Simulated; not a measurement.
## Settings compared: ThCl$_{4}$

The command:

```bash
dft run input.yaml --threads 1 --pin off --max-ram 2560MiB --backend cpu --events-out ev --progress --plain --runs-dir out
```

input.yaml:

```yaml
crystal:
  lattice:
    - [-4.19535144, 4.19535144, 3.69730477]
    - [4.19535144, -4.19535144, 3.69730477]
    - [4.19535144, 4.19535144, -3.69730477]
  atoms:
    - { symbol: Th, position: [0.125, 0.875, 0.25] }
    - { symbol: Th, position: [0.875, 0.125, 0.75] }
    - { symbol: Cl, position: [0.356, 0.795, 0.561] }
    - { symbol: Cl, position: [0.795, 0.734, 0.439] }
    - { symbol: Cl, position: [0.734, 0.795, 0.939] }
    - { symbol: Cl, position: [0.795, 0.356, 0.061] }
    - { symbol: Cl, position: [0.644, 0.205, 0.439] }
    - { symbol: Cl, position: [0.205, 0.644, 0.939] }
    - { symbol: Cl, position: [0.266, 0.205, 0.061] }
    - { symbol: Cl, position: [0.205, 0.266, 0.561] }
  symmetry: { tolerance: 0.0003 }
kpoints:
  mp_grid: { grid: [3, 3, 3], shift: [0, 0, 0] }
magnetization:
  spin_polarized: false
scf:
  occupations: { method: fermi_dirac, width: 0.0496 }
hamiltonian:
  pseudopotentials: { kind: paw }
  xc: r2scan
basis:
  ecutwfc: 500
output:
  forces: true
  stress: true
  eigenvalues: true
```

Origin of the cell: a database entry, scaled a little.

Output of this run (shortened):

```
SCF iter   1: F=—  HF=-35182.093570 eV  Δρ=6.89e-3  dr2=2.34e-1  dr2_τ=6.25e-2
SCF iter   2: F=—  HF=-35182.195124 eV  Δρ=3.48e-3  dr2=3.36e-2  dr2_τ=2.98e-3  defer=14
SCF iter   3: F=—  HF=-35182.194375 eV  Δρ=1.01e-3  dr2=1.86e-3  dr2_τ=1.21e-4  defer=14
SCF iter   4: F=—  HF=-35182.195159 eV  Δρ=1.65e-4  dr2=9.71e-5  dr2_τ=2.85e-6  defer=14
SCF iter   5: F=—  HF=-35182.195114 eV  Δρ=3.81e-5  dr2=4.16e-6  dr2_τ=3.06e-7  defer=14
SCF iter   6: F=—  HF=-35182.195116 eV  Δρ=9.79e-6  dr2=4.11e-7  dr2_τ=3.42e-8  defer=14
SCF iter   7: F=-35182.195116 eV  HF=-35182.195116 eV  Δρ=1.71e-6  dr2=1.09e-8  dr2_τ=8.41e-10
SCF 1 converged in 7 iterations: F = -35182.195116 eV  dr2 = 1.09e-8
SCF converged after 7 iterations
Free energy (F): -35182.195116 eV
Harris-Foulkes:  -35182.195116 eV  (|F-HF|=4.46e-9)
Internal energy: -35182.195116 eV  (E = F + TS)
E sigma→0 (E₀):  -35182.195116 eV
Fermi energy:    6.323824 eV
--- Per-component energies (eV) ---
  E_band       = -325.685916
  E_kinetic    = 1744.529453
  E_local      = -3023.057156  (includes V_loc(G=0)·N_el)
  E_nonlocal   = 538.705755
  E_hartree    = 928.863557
  E_xc         = -1583.212016
  E_vxc        = -1472.762220  (∫ρ·V_xc dr)
  E_paw        = -29481.167976  (= ΣΔE_a)
  E_vpaw       = -46.082568  (= ΣTr[D̂ρ^β])
  E_aug_tail   = 0.000303  (compensation charges beyond the density's cutoff)
  E_vtau       = 75.251714  (kinetic-family band-sum trace: ∫τ·v_τ [+ j·A + Jᵃ·Aᵃ] dr)
  E_ewald      = -4306.061380
  E_core_change = -0.795656  (= ΣΔE_core)
  E_smearing   = -0.000000  (= −TS)
  Σ components = -35182.195116   (vs F -35182.195116, Δ=0.00e0)
--- Forces (eV/Å), atoms counted from 1 ---
  atom   1  Th    -0.000000    -0.000000     0.000000
  atom   2  Th     0.000000     0.000000     0.000000
[… 3 lines left out …]
  atom   6  Cl     0.252625     0.000000    -0.098390
  atom   7  Cl     0.000000    -0.252625     0.098390
  atom   8  Cl    -0.252625    -0.000000     0.098390
  atom   9  Cl     0.000000     0.252625     0.098390
  atom  10  Cl     0.252625     0.000000     0.098390
  max |Σ_I F_I| component: 1.11e-16 eV/Å
--- Stress (GPa, compression-positive) ---
        3.875315       0.000000      -0.000000
        0.000000       3.875315       0.000000
        0.000000       0.000000       2.419381
  P = ⅓ Tr σ = 3.3900 GPa (33.900 kbar)
```

The same input was run again with these changes:

1. `total_charge` default → -1
2. `scf.mixing.preconditioner` default → resta; `kpoints.mp_grid.grid` [3, 3, 3] → [1, 1, 1]
3. `basis.xc_grid` default → 3
4. `basis.ecutwfc` 500 → "120 eV"; `scf.max_iter` default → 75

```csv
run,end,SCF iterations,P (GPa),max force component (eV/Å),moment (μB),ΔE(σ→0) (meV/atom)
base,converged,7,3.39,0.253,–,0
1,converged,9,–,0.425,–,–
2,converged,7,6.35,0.228,–,230.67
3,converged,7,3.39,0.253,–,0.00
4,converged,7,8.34,1.204,–,5322.29
```

Energies are compared only where functional, datasets, charge and starting cell are the same.

Not properties of the system: run 2 (too coarse or loose: `kpoints.mp_grid.grid` = [1, 1, 1]), run 4 (a cutoff far too low).

Caveats of the base run: no spin-orbit coupling, though heavy elements are present.

Run 1: charged cell with a uniform background, whose pressure depends on convention; no moments, though an odd count or open d shells may carry them; the k mesh is coarse if the cell is a metal.
Run 4: the cutoff lies below the datasets' advice.

Time of the base run: 11 s on 1 thread of Intel(R) Xeon(R) Platinum 8488C (Sapphire Rapids), with other jobs on the host, peak memory 1.3 GiB, from the program's own first density.
